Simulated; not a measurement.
# Two inputs for ThH2SO6

This input was run with an electronic-structure code:

```yaml
crystal:
  lattice:
    - [11.6838, 0.0, 0.0]
    - [0.0, 6.047, 0.0]
    - [0.0, 0.0, 7.0471]
  atoms:
    - { symbol: Th, position: [0.0628789448, 0.25, 0.1481727416] }
    - { symbol: Th, position: [0.4371210552, 0.75, 0.6481727416] }
    - { symbol: Th, position: [0.5628789448, 0.25, 0.3518272584] }
    - { symbol: Th, position: [0.9371210552, 0.75, 0.8518272584] }
    - { symbol: H, position: [0.8371181767, 1.0182142231, 0.1671701969] }
    - { symbol: H, position: [0.6628818233, -0.0182142231, 0.6671701969] }
    - { symbol: H, position: [0.3371181767, 0.4817857769, 0.3328298031] }
    - { symbol: H, position: [0.1628818233, 0.5182142231, 0.8328298031] }
    - { symbol: H, position: [0.1628818233, -0.0182142231, 0.8328298031] }
    - { symbol: H, position: [0.3371181767, 1.0182142231, 0.3328298031] }
    - { symbol: H, position: [0.6628818233, 0.5182142231, 0.6671701969] }
    - { symbol: H, position: [0.8371181767, 0.4817857769, 0.1671701969] }
    - { symbol: S, position: [0.8608853641, 0.25, 0.5529576772] }
    - { symbol: S, position: [0.6391146359, 0.75, 0.0529576772] }
    - { symbol: S, position: [0.3608853641, 0.25, 0.9470423228] }
    - { symbol: S, position: [0.1391146359, 0.75, 0.4470423228] }
    - { symbol: O, position: [0.9769999388, 0.25, 0.4691712795] }
    - { symbol: O, position: [0.5230000612, 0.75, 0.9691712795] }
    - { symbol: O, position: [0.4769999388, 0.25, 0.0308287205] }
    - { symbol: O, position: [0.0230000612, 0.75, 0.5308287205] }
    - { symbol: O, position: [0.1570087845, 0.950485907, 0.3275052844] }
    - { symbol: O, position: [0.3429912155, 0.049514093, 0.8275052844] }
    - { symbol: O, position: [0.6570087845, 0.549514093, 0.1724947156] }
    - { symbol: O, position: [0.8429912155, 0.450485907, 0.6724947156] }
    - { symbol: O, position: [0.8429912155, 0.049514093, 0.6724947156] }
    - { symbol: O, position: [0.6570087845, 0.950485907, 0.1724947156] }
    - { symbol: O, position: [0.3429912155, 0.450485907, 0.8275052844] }
    - { symbol: O, position: [0.1570087845, 0.549514093, 0.3275052844] }
    - { symbol: O, position: [0.2736893472, 0.25, 0.1017041015] }
    - { symbol: O, position: [0.2263106528, 0.75, 0.6017041015] }
    - { symbol: O, position: [0.7736893472, 0.25, 0.3982958985] }
    - { symbol: O, position: [0.7263106528, 0.75, 0.8982958985] }
    - { symbol: O, position: [0.9110180062, 0.0015290491, 0.1038813457] }
    - { symbol: O, position: [0.5889819938, 0.9984709509, 0.6038813457] }
    - { symbol: O, position: [0.4110180062, 0.4984709509, 0.3961186543] }
    - { symbol: O, position: [0.0889819938, 0.5015290491, 0.8961186543] }
    - { symbol: O, position: [0.0889819938, 0.9984709509, 0.8961186543] }
    - { symbol: O, position: [0.4110180062, 0.0015290491, 0.3961186543] }
    - { symbol: O, position: [0.5889819938, 0.5015290491, 0.6038813457] }
    - { symbol: O, position: [0.9110180062, 0.4984709509, 0.1038813457] }
kpoints:
  mp_grid: { grid: [2, 5, 4] }
scf:
  occupations: { method: fermi_dirac, width: 0.02 }
  algorithm: density_mixing
hamiltonian:
  xc: pbe
  pseudopotentials: { kind: paw }
output:
  forces: true
  stress: true
  populations: true
  efg:
    quadrupole_moments_barn: { H: 0.00285783, S: -0.0694, O: -0.02558 }
    contact_densities: true
total_charge: 1
```

It converged. Of its output the block on the nuclei alone is shown, without the SCF iterations, energies, forces and stress (one atom of each set):

```
--- PAW observables at the nuclei: V_zz in 10²¹ V/m², potentials from the cell's mean, atoms counted from 1 ---
  atom   1  Th V_zz =   +18.195384   η = 0.0533   by run symmetry: allowed
            electrostatic potential = -20410.006483 V   contact ρ = 31074693.684495 e/Å³
  atom   5  H  V_zz =    +3.931779   η = 0.0220   by run symmetry: allowed   C_q = +0.2717 MHz
            electrostatic potential = -39.648507 V   contact ρ = 2.911669 e/Å³
  atom  13  S  V_zz =    -0.388093   η = 0.6409   by run symmetry: allowed   C_q = +0.6513 MHz
            electrostatic potential = -1625.911308 V   contact ρ = 19754.423464 e/Å³
  atom  17  O  V_zz =   +13.234375   η = 0.0037   by run symmetry: allowed   C_q = -8.1857 MHz
            electrostatic potential = -621.432771 V   contact ρ = 2158.016529 e/Å³
  atom  21  O  V_zz =   +13.124423   η = 0.0572   by run symmetry: allowed   C_q = -8.1177 MHz
            electrostatic potential = -621.284485 V   contact ρ = 2157.815865 e/Å³
  atom  29  O  V_zz =   +13.493756   η = 0.0687   by run symmetry: allowed   C_q = -8.3462 MHz
            electrostatic potential = -621.425610 V   contact ρ = 2157.704116 e/Å³
  atom  33  O  V_zz =   +10.255025   η = 0.0496   by run symmetry: allowed   C_q = -6.3430 MHz
            electrostatic potential = -621.788441 V   contact ρ = 2155.664772 e/Å³
```

Question: Can these gradients be trusted, and how do they compare with a run on standard settings?

Answer: Only as results of these settings. Against the standard input the change is `scf.algorithm`: not typed → density_mixing; `kpoints.mp_grid.grid`: [2, 4, 3] → [2, 5, 4]; `total_charge`: not typed → 1. A site carries the number of its first atom; V_zz in 10²¹ V/m².

| site | V_zz standard | η standard | V_zz here | η here |
| --- | --- | --- | --- | --- |
| Th | 19.47 | 0.26 | 18.20 | 0.05 |
| H | 3.94 | 0.03 | 3.93 | 0.02 |
| S | 0.40 | 0.85 | -0.39 | 0.64 |
| O17 | 13.65 | 0.11 | 13.23 | 0.00 |
| O21 | 13.76 | 0.12 | 13.12 | 0.06 |
| O29 | 13.72 | 0.13 | 13.49 | 0.07 |
| O33 | 11.13 | 0.21 | 10.26 | 0.05 |

The largest change of V_zz along a kept axis is on Th, from 19.47 to 18.20. In per cent, |V_zz| changes by -7 on Th, 0 on H, -8 to -2 on O (all sites that start above 2). Where |V_zz| stays above 0.1 and the axes keep their order, η moves most on Th, from 0.26 to 0.05. On S the largest principal value lies along another axis in the second run, so the two V_zz can't be compared directly. The changed cell holds a charge of +1 on a uniform background, so it isn't the neutral crystal. It has an odd number of electrons and no spin polarisation, so the extra carrier is shared by both spins and spread out, where a real one carries spin and can localise. The gap no longer holds the Fermi energy in the changed run, so its gradients also hang on the k-mesh and the smearing.

On the reference run: Spin–orbit coupling is left out, which shifts gradients on Th by tens of per cent. The entry's hydrogen positions were far off; the other atoms hardly move on relaxation.

Timing: of two timed runs behind this (inputs of 40 atoms), the shorter needed 3.8 min of wall time and the longer 9.9 min, on one thread of Arm Neoverse V1. Launch command: `dft run input.yaml --threads 1 --pin off --max-ram 3072MiB --backend cpu --events-out ev --progress --plain --runs-dir out`. The hosts were shared with other jobs. The program was a development build.
